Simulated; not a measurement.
# MgAu: properties at the relaxed cell

One table from this session's results is given with a row withheld; the runs are named, their logs left out.

Computed with an electronic-structure code (DFT r2SCAN, scalar-relativistic, plane waves, PAW, unless a step's input says otherwise).

1 further run of the same task is left out (set aside as unsound or not needed).

### The structure to begin with

Symmetry: Pm-3m, No. 221, cubic system. The conventional cell has a = 3.272 Å, b = 3.272 Å, c = 3.272 Å, α = 90.00°, β = 90.00°, γ = 90.00°. Mg (site symmetry m-3m) has 8 Au at 2.83 Å as nearest neighbours. Au (site symmetry m-3m) has 8 Mg at 2.83 Å as nearest neighbours.

Coordinates:

```cif
data_structure
_symmetry_space_group_name_H-M 'Pm-3m'
_symmetry_Int_Tables_number 221
_cell_length_a 3.2715
_cell_length_b 3.2715
_cell_length_c 3.2715
_cell_angle_alpha 90.000
_cell_angle_beta 90.000
_cell_angle_gamma 90.000
_cell_volume 35.02
loop_
_atom_site_label
_atom_site_type_symbol
_atom_site_symmetry_multiplicity
_atom_site_Wyckoff_symbol
_atom_site_fract_x
_atom_site_fract_y
_atom_site_fract_z
_atom_site_occupancy
Mg1 Mg 1 b 0.50000 0.50000 0.50000 1
Au1 Au 1 a 0.00000 0.00000 0.00000 1
```

It is the result of an earlier relaxation at this level (volume 17.51 Å³/atom; gap on the mesh: none (metal)).

Set-up of the first run:

Input file input.yaml:

```yaml
crystal:
  lattice:
    - [3.2715429338, 0.0, 0.0]
    - [0.0, 3.2715429338, 0.0]
    - [0.0, 0.0, 3.2715429338]
  atoms:
    - { symbol: Mg, position: [0.5, 0.5, 0.5] }
    - { symbol: Au, position: [0.0, 0.0, 0.0] }
basis:
  ecutwfc: 500
kpoints:
  mp_grid: { grid: [14, 14, 14] }
  band_path:
    path:
      - [[0.0, 0.0, 0.0], [0.0, 0.5, 0.0], [0.5, 0.5, 0.0], [0.0, 0.0, 0.0], [0.5, 0.5, 0.5], [0.0, 0.5, 0.0]]
      - [[0.5, 0.5, 0.5], [0.5, 0.5, 0.0]]
    npoints: 14
hamiltonian:
  xc: r2scan
scf:
  occupations: { method: gaussian, width: 0.1 }
  n_extra_bands: 6
output:
  forces: true
  stress: true
  eigenvalues: true
  populations: true
  dos: { projected: true, de: 0.02, nscf_kmesh: { grid: [21, 21, 21] } }
  bader: true
  write_density: true
  write_potential: true
  elf: true
  volumetric_format: npy
```

On the command line:

```console
> dft run input.yaml --threads 1 --pin off --max-ram 2560MiB --backend cpu --events-out ev --progress --plain --runs-dir out
```

Steps of the session up to this table: Bands, states and charges; The cell as listed, for comparison; The cell scaled to 0.97 of its volume; The cell scaled to 1.03 of its volume; Point at V/V0 = 0.94; Volume × 1.06; Point at V/V0 = 0.91; Volume × 1.10; Point at V/V0 = 0.88.

One table of the session follows, with a row left open; its other results are not shown here.

It belongs to the step «Fit of the equation of state». 

```
volume (Å³/atom)  energy above the lowest point (meV/atom)  pressure (GPa)
          15.407                                      92.7           16.03
          15.932                                      48.8           10.90
          16.457                                      20.3            6.61
          16.982                                         ?               ?
          17.508                                       0.0           -0.02
          18.033                                       4.3           -2.56
          18.558                                      16.3           -4.68
          19.258                                      42.1           -6.99
```

Estimate the missing values for volume (Å³/atom) = 16.982.

Worked estimate for «energy above the lowest point (meV/atom)». A straight line through the neighbours (16.457, 20.3) and (17.508, 0.0) gives 20.3 + (0.0 − 20.3) × (16.982 − 16.457) / (17.508 − 16.457) = 10.2; a parabola fitted to 4 rows on both sides gives 4.7.

The run gave: energy above the lowest point (meV/atom): 4.8; pressure (GPa): 3.01. In «energy above the lowest point (meV/atom)» the line misses by +5.4 and the parabola by -0.1.

Wall times with 2 atoms in the input, where recorded: r2SCAN single point (9 runs), 8.7 to 30 s each; r2SCAN cell relaxation, 36 s. They ran on one thread of Arm Neoverse V1. This isn't a like-for-like benchmark. The hosts were shared, so the times are rough. The program was a development build.
